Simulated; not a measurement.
MgTe:

```
CELL_PARAMETERS angstrom
4.52000 0.00000 0.00000
-2.26000 3.91443 0.00000
0.00000 0.00000 7.33000
ATOMIC_POSITIONS crystal
Te 0.66667 0.33333 0.88500
Te 0.33333 0.66667 0.38500
Mg 0.66667 0.33333 0.50000
Mg 0.33333 0.66667 0.00000
```

Base run:

```yaml
Program: an electronic-structure code
Functional: LDA
Potentials_or_basis: all-electron LAPW, scalar-relativistic
Cutoff: 192 eV (chosen from the basis error)
Basis_error_allowed: 0.002 eV/atom
k_mesh: 7 × 7 × 4
Occupations: fermi-dirac, width 0.05 eV
Spin: no spin polarisation
```

Its results: band gap on the k mesh 2.32 eV, direct; pressure -0.1 GPa; largest force 0.220 eV/Å.

After a change of settings the same cell gave: band gap on the k mesh 2.43 eV, direct; pressure 1.1 GPa; largest force 0.225 eV/Å. Which change was it?
A. functional from LDA to PBE
B. functional from LDA to PBE; basis error allowed from 0.002 eV/atom to 0.001 eV/atom
C. functional from LDA to PBEsol

C.

PBEsol binds less tightly than LDA, so the same cell stands under more pressure.

Caveats: spin-orbit coupling is left out, which moves the levels of the heavy elements.

Wall times with 4 atoms in the input: PBE single point, 23 s; LDA band structure, 26 s; PBEsol band structure, 27 s; PBE band structure, 28 s. They ran on 2 threads of Arm Neoverse V1 or Arm Neoverse V2. The times give a sense of scale, and aren't a controlled comparison. The hosts were shared, and the program was a development build.
